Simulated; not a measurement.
**Energy ranking of BaTl2 structures**

These are results of DFT PBE, scalar-relativistic, plane waves, PAW, not measurements. Settings: cutoff 420 eV, Γ-centred meshes no coarser than 0.19 Å⁻¹ for metals and 0.3 Å⁻¹ for insulators (2π included), Gaussian smearing.

Temperature and zero-point effects are left out. Larger cells and other orderings weren't all tried, so the list isn't exhaustive. The k mesh leaves about 4 meV/atom of noise in metals. Spin–orbit coupling is left out. No run is spin-polarised.

| # | started from | space group | atoms | V (Å³/atom) | ΔE (meV/atom) | gap on mesh (eV) |
| --- | --- | --- | --- | --- | --- | --- |
| 1 | database cell | P6_3/mmc (No. 194) | 6 | 35.9 | 0 | 0.00 |
| 2 | Cu2Sb type | P4/nmm (No. 129) | 6 | 37.3 | 25 | 0.00 |
| 3 | cubic Laves (C15) type | Fd-3m (No. 227) | 6 | 34.8 | 64 | 0.00 |
| 4 | sites of a reported ThCu2 cell | P6/mmm (No. 191) | 3 | 35.8 | 65 | 0.00 |
| 5 | cuprite type | Pn-3m (No. 224) | 6 | 76.6 | 1148 | 0.00 |

The lowest structure: Space group P6_3/mmc (No. 194), hexagonal, a = 5.365 Å, c = 8.634 Å. Ba is coordinated by 6 Tl at 3.56 Å, 6 Tl at 4.01 Å and 2 Ba at 4.32 Å; Tl is coordinated by 3 Tl at 3.20 Å, 1 Tl at 3.53 Å, 3 Ba at 3.56 Å and 3 Ba at 4.01 Å. Its energy against the elements is -0.40 eV/atom. Formation energies are uncorrected and refer to the lowest elemental structures computed at the same level.

```cif
data_structure
_symmetry_space_group_name_H-M 'P6_3/mmc'
_symmetry_Int_Tables_number 194
_cell_length_a 5.3654
_cell_length_b 5.3654
_cell_length_c 8.6337
_cell_angle_alpha 90.000
_cell_angle_beta 90.000
_cell_angle_gamma 120.000
_cell_volume 215.25
loop_
_atom_site_label
_atom_site_type_symbol
_atom_site_symmetry_multiplicity
_atom_site_Wyckoff_symbol
_atom_site_fract_x
_atom_site_fract_y
_atom_site_fract_z
_atom_site_occupancy
Ba1 Ba 2 b 0.00000 0.00000 0.25000 1
Tl1 Tl 4 f 0.33333 0.66667 0.45422 1
```

The second: Space group P4/nmm (No. 129), tetragonal, a = 5.195 Å, c = 8.288 Å. Ba has 9 Tl at 3.62–3.75 Å; around Tl on Wyckoff site a (2 atoms of the primitive cell) lie 4 Tl at 3.29 Å, 4 Ba at 3.62 Å and 4 Tl at 3.67 Å; Tl on Wyckoff site c (2 atoms of the primitive cell) is coordinated by 4 Tl at 3.29 Å and 5 Ba at 3.71–3.75 Å.

Time and hardware: 9 of the runs behind this needed 3.5 s to 4.3 min of wall time each (median 53 s), on 1 to 2 threads of Arm Neoverse V1 or Intel Xeon 6975P-C (Granite Rapids), where recorded. Launch command of the longest: `dft run input.yaml --threads 1 --pin off --max-ram 2560MiB --backend cpu --events-out ev --progress --plain --runs-dir out`. Some hosts were shared, so the times are rough. The program was a development build.
